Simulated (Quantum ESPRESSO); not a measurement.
# NiPt (R-3m) in Quantum ESPRESSO: a series of runs

Runs on NiPt. Level: LDA. Tasks: single point, equation of state.

Program: Quantum ESPRESSO 7.5. These are calculated values, not measurements. Logs are shortened: lines on timing, memory, paths and dates and some standing lists are left out, and cuts for length are marked.

### 1 The structure

Symmetry: R-3m, No. 166, trigonal system. Conventional cell: a = 2.707 Å, b = 2.707 Å, c = 12.689 Å, α = 90.00°, β = 90.00°, γ = 120.00°. Around Pt (site symmetry -3m) lie 6 Ni at 2.63 Å and 6 Pt at 2.71 Å. Ni (site symmetry -3m) is surrounded by 6 Pt at 2.63 Å and 6 Ni at 2.71 Å.

The cell comes from a database or a generator and needn't be the stable form of this composition.

### 2 Single point, LDA, collinear spin, ferromagnetic start, 12.62 Å³/atom

The input, pw.in:

```
&CONTROL
  calculation = 'scf'
  prefix = 'pwscf'
  outdir = './tmp'
  pseudo_dir = './pseudo'
  tprnfor = .true.
  tstress = .true.
  disk_io = 'nowf'
/
&SYSTEM
  ibrav = 0
  nat = 2
  ntyp = 2
  ecutwfc = 45
  ecutrho = 360
  nbnd = 28
  occupations = 'smearing'
  smearing = 'fd'
  degauss = 0.00367493
  nspin = 2
  starting_magnetization(1) = 0
  starting_magnetization(2) = 0.0556
/
&ELECTRONS
  conv_thr = 4d-10
  electron_maxstep = 120
  mixing_beta = 0.3
/
ATOMIC_SPECIES
Pt   195.0840 pt_lda_v1.4.uspp.F.UPF
Ni    58.6934 ni_lda_v1.4.uspp.F.UPF
CELL_PARAMETERS angstrom
   1.3259676024    0.7655477522    4.1433018280
  -1.3259676024    0.7655477522    4.1433018280
   0.0000000000   -1.5310955044    4.1433018280
ATOMIC_POSITIONS crystal
Pt     0.5000000000    0.5000000000    0.5000000000
Ni     0.0000000000    0.0000000000    0.0000000000
K_POINTS automatic
11 11 11 0 0 0
```

Potentials or basis: GBRV 1.5 LDA.

Command:

```bash
$ OMP_NUM_THREADS=1 mpirun -n 2 pw.x -nk 2 -in pw.in > pw.out
```

pw.out:

```text
This program is part of the open-source Quantum ESPRESSO suite
     for quantum simulation of materials; please cite
         "P. Giannozzi et al., J. Phys.:Condens. Matter 21 395502 (2009);
         "P. Giannozzi et al., J. Phys.:Condens. Matter 29 465901 (2017);
         "P. Giannozzi et al., J. Chem. Phys. 152 154105 (2020);
     in publications or presentations arising from this work. More details at

     Message from routine setup:
     using ibrav=0 with symmetry is DISCOURAGED, use correct ibrav instead

     K-points division:     npool     =       2
     Subspace diagonalization in iterative solution of the eigenvalue problem:
     a serial algorithm will be used

     G-vector sticks info
     --------------------
     sticks:   dense  smooth     PW     G-vecs:    dense   smooth      PW
     Sum        1151     571    203                19595     6981    1473

     Using Slab Decomposition

     bravais-lattice index     =            0
     lattice parameter (alat)  =       8.3472  a.u.
     unit-cell volume          =     170.2941 (a.u.)^3
     number of atoms/cell      =            2
     number of atomic types    =            2
     number of electrons       =        34.00
     number of Kohn-Sham states=           28
     kinetic-energy cutoff     =      45.0000  Ry
     charge density cutoff     =     360.0000  Ry
     scf convergence threshold =      4.0E-10
     mixing beta               =       0.3000
     number of iterations used =            8  plain     mixing
     Exchange-correlation=  SLA  PZ   NOGX NOGC
                           (   1   1   0   0   0   0   0)

     celldm(1)=   8.347201  celldm(2)=   0.000000  celldm(3)=   0.000000
     celldm(4)=   0.000000  celldm(5)=   0.000000  celldm(6)=   0.000000

     crystal axes: (cart. coord. in units of alat)
               a(1) = (   0.300186   0.173313   0.938004 )
               a(2) = (  -0.300186   0.173313   0.938004 )
               a(3) = (   0.000000  -0.346625   0.938004 )

     reciprocal axes: (cart. coord. in units 2 pi/alat)
               b(1) = (  1.665632  0.961653  0.355365 )
               b(2) = ( -1.665632  0.961653  0.355365 )
               b(3) = (  0.000000 -1.923306  0.355365 )

     PseudoPot. # 1 for Pt read from file:
     pt_lda_v1.4.uspp.F.UPF
     Pseudo is Ultrasoft + core correction, Zval = 16.0
     Generated by new atomic code, or converted to UPF format
     Using radial grid of  985 points,  6 beta functions with:
                l(1) =   0
                l(2) =   0
                l(3) =   1
                l(4) =   1
                l(5) =   2
                l(6) =   2
     Q(r) pseudized with  8 coefficients,  rinner =    1.300   1.300   1.300
                                                       1.300   1.300

     PseudoPot. # 2 for Ni read from file:
     ni_lda_v1.4.uspp.F.UPF
     Pseudo is Ultrasoft + core correction, Zval = 18.0
     Generated by new atomic code, or converted to UPF format
     Using radial grid of  865 points,  6 beta functions with:
                l(1) =   0
                l(2) =   0
                l(3) =   1
                l(4) =   1
                l(5) =   2
                l(6) =   2
     Q(r) pseudized with 10 coefficients,  rinner =    0.980   0.980   0.980
                                                       0.980   0.980

     atomic species   valence    mass     pseudopotential
     Pt               16.00   195.08400     Pt( 1.00)
     Ni               18.00    58.69340     Ni( 1.00)

     Starting magnetic structure
     atomic species   magnetization
     Pt              0.000
     Ni              0.056

     12 Sym. Ops., with inversion, found

   Cartesian axes

     site n.     atom                  positions (alat units)
         1        Pt     tau(   1) = (   0.0000000   0.0000000   1.4070055  )
         2        Ni     tau(   2) = (   0.0000000   0.0000000   0.0000000  )

     number of k points=   146  Fermi-Dirac smearing, width (Ry)=  0.0037

     Number of k-points >= 100: set verbosity='high' to print them.

     Dense  grid:    19595 G-vectors     FFT dimensions: (  54,  54,  54)

     Smooth grid:     6981 G-vectors     FFT dimensions: (  36,  36,  36)

     Check: negative core charge=   -0.000004
     Generating pointlists ...
     new r_m :   0.2406 (alat units)  2.0081 (a.u.) for type    1
     new r_m :   0.2406 (alat units)  2.0081 (a.u.) for type    2

     Initial potential from superposition of free atoms

     starting charge      31.5000, renormalised to      34.0000

     negative rho (up, down):  9.720E-02 9.720E-02
     Starting wfcs are   25 randomized atomic wfcs +    3 random wfcs

     Self-consistent Calculation

     iteration #  1     ecut=    45.00 Ry     beta= 0.30
     Davidson diagonalization with overlap
     ethr =  1.00E-02,  avg # of iterations =  5.2

     negative rho (up, down):  9.138E-02 9.128E-02

     total energy              =    -549.18000447 Ry
     estimated scf accuracy    <      20.14216611 Ry

     total magnetization       =     0.49 Bohr mag/cell
     absolute magnetization    =     0.53 Bohr mag/cell

     iteration #  2     ecut=    45.00 Ry     beta= 0.30
     Davidson diagonalization with overlap
     ethr =  1.00E-02,  avg # of iterations =  2.9

     negative rho (up, down):  8.823E-02 8.815E-02

     total energy              =    -552.47813910 Ry
     estimated scf accuracy    <      14.63459411 Ry

     total magnetization       =     0.04 Bohr mag/cell
     absolute magnetization    =     0.06 Bohr mag/cell

     iteration #  3     ecut=    45.00 Ry     beta= 0.30
     Davidson diagonalization with overlap
     ethr =  1.00E-02,  avg # of iterations =  2.0

     negative rho (up, down):  8.743E-02 8.700E-02

     total energy              =    -554.00129441 Ry
     estimated scf accuracy    <       0.05835584 Ry

     total magnetization       =     0.90 Bohr mag/cell
     absolute magnetization    =     0.94 Bohr mag/cell

     iteration #  4     ecut=    45.00 Ry     beta= 0.30
     Davidson diagonalization with overlap
     ethr =  1.72E-04,  avg # of iterations =  3.5

     negative rho (up, down):  8.669E-02 8.578E-02

     total energy              =    -554.00691069 Ry
     estimated scf accuracy    <       0.01729371 Ry

     total magnetization       =     0.79 Bohr mag/cell
     absolute magnetization    =     0.84 Bohr mag/cell

     iteration #  5     ecut=    45.00 Ry     beta= 0.30
     Davidson diagonalization with overlap
     ethr =  5.09E-05,  avg # of iterations =  2.6

     negative rho (up, down):  8.630E-02 8.511E-02

     total energy              =    -554.00623020 Ry
     estimated scf accuracy    <       0.05694801 Ry

     total magnetization       =     0.99 Bohr mag/cell
     absolute magnetization    =     1.05 Bohr mag/cell

     iteration #  6     ecut=    45.00 Ry     beta= 0.30
     Davidson diagonalization with overlap
     ethr =  5.09E-05,  avg # of iterations =  1.0

     negative rho (up, down):  8.612E-02 8.465E-02

     total energy              =    -554.01069583 Ry
     estimated scf accuracy    <       0.00185640 Ry

     total magnetization       =     0.88 Bohr mag/cell
     absolute magnetization    =     0.94 Bohr mag/cell

     iteration #  7     ecut=    45.00 Ry     beta= 0.30
     Davidson diagonalization with overlap
     ethr =  5.46E-06,  avg # of iterations =  4.1

     negative rho (up, down):  8.611E-02 8.433E-02

     total energy              =    -554.01116328 Ry
     estimated scf accuracy    <       0.00199278 Ry

     total magnetization       =     0.95 Bohr mag/cell
     absolute magnetization    =     1.01 Bohr mag/cell

     iteration #  8     ecut=    45.00 Ry     beta= 0.30
     Davidson diagonalization with overlap
     ethr =  5.46E-06,  avg # of iterations =  1.2

     negative rho (up, down):  8.613E-02 8.427E-02

     total energy              =    -554.01113565 Ry
     estimated scf accuracy    <       0.00144536 Ry

     total magnetization       =     0.96 Bohr mag/cell
     absolute magnetization    =     1.03 Bohr mag/cell

     iteration #  9     ecut=    45.00 Ry     beta= 0.30
     Davidson diagonalization with overlap
     ethr =  4.25E-06,  avg # of iterations =  1.0

     negative rho (up, down):  8.624E-02 8.421E-02

     total energy              =    -554.01108041 Ry
     estimated scf accuracy    <       0.00060442 Ry

     total magnetization       =     0.97 Bohr mag/cell
     absolute magnetization    =     1.04 Bohr mag/cell

     iteration # 10     ecut=    45.00 Ry     beta= 0.30
     Davidson diagonalization with overlap
     ethr =  1.78E-06,  avg # of iterations =  1.4

     negative rho (up, down):  8.623E-02 8.420E-02

     total energy              =    -554.01112777 Ry
     estimated scf accuracy    <       0.00000280 Ry

     total magnetization       =     0.97 Bohr mag/cell
     absolute magnetization    =     1.05 Bohr mag/cell

     iteration # 11     ecut=    45.00 Ry     beta= 0.30
     Davidson diagonalization with overlap
     ethr =  8.25E-09,  avg # of iterations =  1.6

     negative rho (up, down):  8.623E-02 8.422E-02

     total energy              =    -554.01112599 Ry
     estimated scf accuracy    <       0.00002746 Ry

     total magnetization       =     0.98 Bohr mag/cell
     absolute magnetization    =     1.05 Bohr mag/cell

     iteration # 12     ecut=    45.00 Ry     beta= 0.30
     Davidson diagonalization with overlap
     ethr =  8.25E-09,  avg # of iterations =  1.6

     negative rho (up, down):  8.624E-02 8.422E-02

     total energy              =    -554.01112760 Ry
     estimated scf accuracy    <       0.00000012 Ry

     total magnetization       =     0.98 Bohr mag/cell
     absolute magnetization    =     1.05 Bohr mag/cell

     iteration # 13     ecut=    45.00 Ry     beta= 0.30
     Davidson diagonalization with overlap
     ethr =  3.39E-10,  avg # of iterations =  2.0

     negative rho (up, down):  8.623E-02 8.422E-02

     total energy              =    -554.01112767 Ry
     estimated scf accuracy    <       0.00000005 Ry

     total magnetization       =     0.98 Bohr mag/cell
     absolute magnetization    =     1.05 Bohr mag/cell

     iteration # 14     ecut=    45.00 Ry     beta= 0.30
     Davidson diagonalization with overlap
     ethr =  1.43E-10,  avg # of iterations =  1.0

     negative rho (up, down):  8.623E-02 8.422E-02

     total energy              =    -554.01112767 Ry
     estimated scf accuracy    <          1.5E-09 Ry

     total magnetization       =     0.98 Bohr mag/cell
     absolute magnetization    =     1.05 Bohr mag/cell

     iteration # 15     ecut=    45.00 Ry     beta= 0.30
     Davidson diagonalization with overlap
     ethr =  4.54E-12,  avg # of iterations =  2.2

     negative rho (up, down):  8.623E-02 8.422E-02

     total energy              =    -554.01112767 Ry
     estimated scf accuracy    <          4.0E-09 Ry

     total magnetization       =     0.98 Bohr mag/cell
     absolute magnetization    =     1.05 Bohr mag/cell

     iteration # 16     ecut=    45.00 Ry     beta= 0.30
     Davidson diagonalization with overlap
     ethr =  4.54E-12,  avg # of iterations =  1.8

     negative rho (up, down):  8.623E-02 8.422E-02

     Magnetic moment per site  (integrated on atomic sphere of radius R)
     atom   1 (R=0.241)  charge= 13.4826  magn=  0.2372
     atom   2 (R=0.241)  charge= 16.8858  magn=  0.7676

     End of self-consistent calculation

     Number of k-points >= 100: set verbosity='high' to print the bands.

     the Fermi energy is    21.0711 ev

!    total energy              =    -554.01112768 Ry
     estimated scf accuracy    <          1.3E-11 Ry
     smearing contrib. (-TS)   =      -0.00186057 Ry
     internal energy E=F+TS    =    -554.00926711 Ry

     The total energy is F=E-TS. E is the sum of the following terms:
     one-electron contribution =    -218.99441442 Ry
     hartree contribution      =     136.84572184 Ry
     xc contribution           =     -91.94458280 Ry
     ewald contribution        =    -379.91599173 Ry

     total magnetization       =     0.98 Bohr mag/cell
     absolute magnetization    =     1.05 Bohr mag/cell

     convergence has been achieved in  16 iterations

     negative rho (up, down):  8.623E-02 8.422E-02

     Forces acting on atoms (cartesian axes, Ry/au):

     atom    1 type  1   force =     0.00000000   -0.00000000   -0.00000000
     atom    2 type  2   force =    -0.00000000    0.00000000    0.00000000

     Total force =     0.000000     Total SCF correction =     0.000000

     Computing stress (Cartesian axis) and pressure

     negative rho (up, down):  8.623E-02 8.422E-02
          total   stress  (Ry/bohr**3)                   (kbar)     P=       11.53
   0.00010787   0.00000000   0.00000000           15.87        0.00        0.00
   0.00000000   0.00010787   0.00000000            0.00       15.87        0.00
  -0.00000000   0.00000000   0.00001939           -0.00        0.00        2.85

=------------------------------------------------------------------------------=
   JOB DONE.
=------------------------------------------------------------------------------=
```

It took 2.3 min on 2 MPI ranks of Arm Neoverse V2, shared host; peak memory 0.3 GiB.

What came out:

| Property | Result |
| --- | --- |
| Free energy | -7537.7054 eV |
| Pressure | 1.2 GPa |
| Band gap on the k mesh | none (metal or under the smearing width) |
| Net moment | 0.98 μB per cell |
| Absolute moment | 1.05 μB per cell |
| Site moments | Pt +0.24; Ni +0.77 μB |
| Valence electrons inside the program's atomic spheres | Pt 13.48; Ni 16.89 |

### 3 Single point, LDA, collinear spin, ferromagnetic start, 12.89 Å³/atom

Edit pw.in of step 2 so:

```diff
@@ -32,5 +32,5 @@
 CELL_PARAMETERS angstrom
-   1.3259676024    0.7655477522    4.1433018280
-  -1.3259676024    0.7655477522    4.1433018280
-   0.0000000000   -1.5310955044    4.1433018280
+   1.3353057101    0.7709391112    4.1724809712
+  -1.3353057101    0.7709391112    4.1724809712
+   0.0000000000   -1.5418782223    4.1724809712
 ATOMIC_POSITIONS crystal
```

Potentials or basis: GBRV 1.5 LDA.

Command:

```bash
$ OMP_NUM_THREADS=1 mpirun -n 2 pw.x -nk 2 -in pw.in > pw.out
```

Run time: 2.3 min. Hardware: 2 MPI ranks of Arm Neoverse V2, shared host; peak memory 0.3 GiB.

It converged, with:

```yaml
Free_energy: -7537.7014 eV
Pressure: -4.5 GPa
Band_gap_on_the_k_mesh: none (metal or under the smearing width)
Net_moment: 0.99 μB per cell
Absolute_moment: 1.08 μB per cell
Site_moments: Pt +0.24; Ni +0.79 μB
Valence_electrons_inside_the_program's_atomic_spheres: Pt 13.53; Ni 16.89
```

(Part 1 of 2 ends here.)
